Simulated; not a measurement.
Crystal: VO2.

```
CELL_PARAMETERS angstrom
5.43648 0.00000 0.00000
0.00000 4.50496 0.00000
-2.03680 0.00000 5.03763
ATOMIC_POSITIONS crystal
V 0.24917 0.00422 0.24518
V 0.75083 0.50422 0.25482
V 0.75083 0.99578 0.75482
V 0.24917 0.49578 0.74518
O 0.40081 0.29863 0.10095
O 0.59919 0.79863 0.39905
O 0.59919 0.70137 0.89905
O 0.40081 0.20137 0.60095
O 0.10015 0.79831 0.90094
O 0.89985 0.29831 0.59906
O 0.89985 0.20169 0.09906
O 0.10015 0.70169 0.40094
```

The cell is a database's computed one.

```yaml
Program: an electronic-structure code
Task: relaxation of cell and atoms
Functional: BLYP
Dispersion: D4
Potentials_or_basis: built-in PAW
Cutoff: "420 eV (not typed: the program's choice for these potentials)"
k_mesh: 5 × 6 × 5
Occupations: fermi-dirac, width 0.05 eV
Spin: collinear spin, ferromagnetic start
Starting_moments: "[2.0, 2.0, 2.0, 2.0, 0.0, 0.0, 0.0, 0.0, 0.0, 0.0, 0.0, 0.0] μB"
```

At the start: volume 10.28 Å³/atom.

Question: How do energy, volume and symmetry change on relaxing?

Answer: It ends after 11 steps and the volume is 9.87 Å³/atom (-4.0 %); space group P4_2/mnm (No. 136, to 0.05 Å); moment 3.99 μB per cell.

Step by step:
```
step  energy change (eV)  largest force (eV/Å)  volume (Å³)
   1              0.0000                0.2576       123.38
   2             -0.4203                0.5046       120.37
   3             -0.5397                0.1777       117.15
   4             -0.5508                0.0794       118.40
   5             -0.5515                0.0411       118.55
   6             -0.5524                0.0390       118.55
   7             -0.5549                0.0052       118.57
   8             -0.5551                0.0064       118.55
   9             -0.5436                0.0064       118.55
  10             -0.5445                0.0012       118.47
  11             -0.5439                0.0012       118.47
```

Final structure:
```xyz
12
Lattice="5.3740 0.0000 -0.1912 0.0000 4.5611 0.0000 -2.1905 0.0000 4.9111" Properties=species:S:1:pos:R:3 pbc="T T T"
V     0.7957    0.0002    1.1803
V     3.4831    2.2807    1.0841
V     2.3878    4.5609    3.5396
V    -0.2996    2.2804    3.6358
O     1.9294    1.3662    0.4154
O     2.3494    3.6468    1.8489
O     1.2541    3.1948    4.3045
O     0.8341    0.9143    2.8710
O    -1.4330    3.6467    4.4002
O     3.5212    1.3661    2.7752
O     4.6165    0.9144    0.3196
O    -0.3378    3.1949    1.9447
```

Caveat: the plane-wave basis is chosen anew once the cell has moved, so the energies of steps on either side of that aren't comparable; the pressure holds a Pulay correction of +1.0 GPa for the finite cutoff; the PAW data sets come from PBE, with cores solved anew for the run's functional, which leaves a small shift of forces and pressure.

Timing: the BLYP+D4 cell relaxation behind this (12 atoms in its input) took 5 min (wall time) on 4 threads of Intel Xeon at 2.5 GHz (Skylake/Cascade Lake), with a peak memory of 1 GiB. Launch command: `dft run input.yaml --threads 4 --pin off --max-ram 11264MiB --backend cpu --events-out ev --progress --plain --runs-dir out`. The host was shared with other jobs. The program was a development build.
